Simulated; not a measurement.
The system is SrCu2As2.

```
Sr As Cu
1.0
    -2.09277    2.09277    5.41093
     2.09277   -2.09277    5.41093
     2.09277    2.09277   -5.41093
Sr As Cu
1 2 2
Direct
  0.00000 0.00000 0.00000
  0.37027 0.37027 0.00000
  0.62973 0.62973 0.00000
  0.75000 0.25000 0.50000
  0.25000 0.75000 0.50000
```

The cell is a database's computed one.

- Program: an electronic-structure code
- Task: relaxation of cell and atoms
- Functional: revPBE
- Potentials or basis: built-in PAW
- Cutoff: 420 eV (not typed: the program's choice for these potentials)
- k mesh: 9 × 9 × 9
- Occupations: fermi-dirac, width 0.05 eV
- Spin: no spin polarisation

At the start: volume 18.96 Å³/atom.

Question: Where does the relaxation end?

Answer: It ends after 5 steps and the volume is 19.96 Å³/atom (+5.3 %); space group I4/mmm (No. 139, to 0.05 Å).

Step by step:
| step | energy change (eV) | largest force (eV/Å) | volume (Å³) |
| --- | --- | --- | --- |
| 1 | 0.0000 | 0.2367 | 94.79 |
| 2 | -0.0521 | 0.1929 | 99.34 |
| 3 | -0.0575 | 0.0522 | 99.78 |
| 4 | -0.0580 | 0.0019 | 99.81 |
| 5 | -0.0593 | 0.0021 | 99.81 |

Final structure:
```
Sr As Cu
1.0
    -2.12092    2.12092    5.54724
     2.12092   -2.12092    5.54724
     2.12092    2.12092   -5.54724
Sr As Cu
1 2 2
Direct
  0.00000 0.00000 0.00000
  0.37081 0.37081 0.00000
  0.62919 0.62919 0.00000
  0.75000 0.25000 0.50000
  0.25000 0.75000 0.50000
```

Caveat: the plane-wave basis is chosen anew once the cell has moved, so the energies of steps on either side of that aren't comparable; the PAW data sets come from PBE, with cores solved anew for the run's functional, which leaves a small shift of forces and pressure.

Time and hardware: the revPBE cell relaxation behind this (5 atoms in its input) took 29 s of wall time on 2 threads of Intel Xeon Platinum 8488C (Sapphire Rapids), with a peak memory of 0.65 GiB. The command was `dft run input.yaml --threads 2 --pin off --max-ram 5632MiB --backend cpu --events-out ev --progress --plain --runs-dir out`. The host was shared, and the program was a development build.
